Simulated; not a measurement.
# ⁴¹K nuclear quadrupole resonance in K₃VS₄

Cell: a Materials Project structure (computed, not necessarily an observed phase) whose atoms were relaxed with PBE, the cell held.

```
K V S
1.0
     9.15111    0.00000    0.00000
     0.00000   10.58299    0.00000
     0.00000    0.00000    9.20845
K V S
12 4 16
Direct
  0.05310 0.95501 0.20772
  0.13807 0.25000 0.41670
  0.36193 0.75000 0.91670
  0.63807 0.25000 0.08330
  0.86193 0.75000 0.58330
  0.94690 0.45501 0.79228
  0.55310 0.54499 0.29228
  0.44690 0.04499 0.70772
  0.55310 0.95501 0.29228
  0.05310 0.54499 0.20772
  0.44690 0.45501 0.70772
  0.94690 0.04499 0.79228
  0.78332 0.75000 0.01438
  0.71668 0.25000 0.51438
  0.28332 0.75000 0.48562
  0.21668 0.25000 0.98562
  0.33174 0.08188 0.05104
  0.19751 0.25000 0.75205
  0.30249 0.75000 0.25205
  0.69751 0.25000 0.74795
  0.80249 0.75000 0.24795
  0.99975 0.25000 0.07980
  0.50025 0.75000 0.57980
  0.49975 0.25000 0.42020
  0.00025 0.75000 0.92020
  0.66826 0.58188 0.94896
  0.83174 0.41812 0.44896
  0.16826 0.91812 0.55104
  0.66826 0.91812 0.94896
  0.33174 0.41812 0.05104
  0.16826 0.58188 0.55104
  0.83174 0.08188 0.44896
```

Atoms are numbered from 1 in the order listed; like atoms form one site, named after its first atom.

The numbers come from a DFT calculation (PBE, plane waves and PAW, scalar-relativistic, 420 eV cutoff, Γ-centred 3×3×3 k-points, Fermi–Dirac smearing 0.02 eV).

⁴¹K: I = 3/2, Q = 73.40 mb (year-2017 value). Static lattice, zero field.

Sites with a gradient: K1 (atoms 1, 6, 7, 8, 9, 10, …; 7 S at 3.18–3.46 Å; also 1 K at 3.75 Å); K2 (atoms 2, 3, 4, 5; 7 S at 3.14–3.73 Å; also 2 K at 3.75 Å, 2 S at 4.20 Å).

**Question.** The simulated spectrum has lines at 1.17, 1.49 MHz. Sort them into the sets that belong together, and say which site each set most likely comes from.

**Answer.** For I = 3/2 there is one line, ν = (|C_Q|/2)(1 + η²/3)^½. K1: 1.17 MHz (|C_Q| = 2.17 MHz, η = 0.67). K2: 1.49 MHz (|C_Q| = 2.81 MHz, η = 0.62).

The sites follow from the calculation. Like point charges on the first shell alone (each adding as 1/d³) would give the same order.

The relaxation (3 steps) took 43 s of wall time (2.5 min of CPU time) and 3.4 GiB at its peak, on 4 threads of AMD EPYC 9R14 (Zen 4) (x86_64; 16 cores open to the job, memory cap 8.0 GiB, no GPU), a shared host with a load of 0.2 a core.
